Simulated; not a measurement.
## SnSb: the change of pressure with volume scale

Periodic Kohn-Sham DFT of a crystal at fixed atoms, scaled to volume_scale times the given cell; pressure positive in compression, energy less spherical unpolarised free atoms, largest_vzz the field gradient of largest size among the nuclei. The results are calculated, by an electronic-structure code.

The cell before it is scaled or strained (space group Fm-3m, No. 225):
```
cell vectors (Å)
   0.0000     3.0650     3.0650
   3.0650     0.0000     3.0650
   3.0650     3.0650     0.0000
atoms (fractions of the cell vectors)
Sn  0.00000  0.00000  0.00000
Sb  0.50000  0.50000  0.50000
```

Settings of every row: method frozen-core PAW; functional PBE; relativity scalar; k mesh 9x9x9; filling fermi-dirac; smearing width 0.03 eV; wave cutoff 420 eV; paw set soft_2.

Atom start moment: 0 on all atoms.

Limits: no spin-orbit coupling on heavy atoms.

| row | volume scale | V (Å³/atom) | pressure (GPa) |
| --- | --- | --- | --- |
| 1 | 0.95 | 27.354 | 4.886 |
| 2 | 0.975 | 28.073 | 3.158 |
| 3 | 1 | 28.793 | ? |
| 4 | 1.025 | 29.513 | 0.272 |
| 5 | 1.05 | 30.233 | -0.915 |

Question: what pressure should row 3 give?

Worked fit of pressure. Take u = (V_r/V)^(2/3) − 1 with V_r = 28.793 Å³ an atom, which is twice the finite (Eulerian) strain; such expansions in the strain, on which the Birch-Murnaghan equation of state is built, carry the rest volume and the bulk modulus. The shown rows have u = 0.03477, 0.01703, -0.01633, -0.03201. Least squares give pressure = 1.6246 + 86.288 × u + 216.5 × u² GPa; a straight line predicts inner rows, each left out in turn, worse (root mean square 0.14 against 0.003 GPa). The rows lie off it by -0.001, 0.001, -0.001, 0.001. The pressure vanishes at u = -0.0198, or V = 29.67 Å³ an atom, and there the bulk modulus at fixed shape and fractions is B = −V dP/dV = (2/3)(1 + u) dP/du = 50.8 GPa. The withheld row has u = 0, so the fit gives 1.6246 + 86.288 × (0) + 216.5 × (0)² = 1.625 GPa.

The calculation gave 1.632 GPa. The fit lies 0.007 GPa (0.12 % of the column's range) below it; its largest miss of a shown row is 0.001 GPa.

Run times: 5 timed runs behind this (inputs of 2 atoms) needed 3.7 to 15 s of wall time each (median 4.6 s), on one thread (processor not recorded). Launch command: `dft run input.yaml --threads 1 --pin off --max-ram 2048MiB --backend cpu --events-out ev --progress --plain --runs-dir out`. The program was a development build.
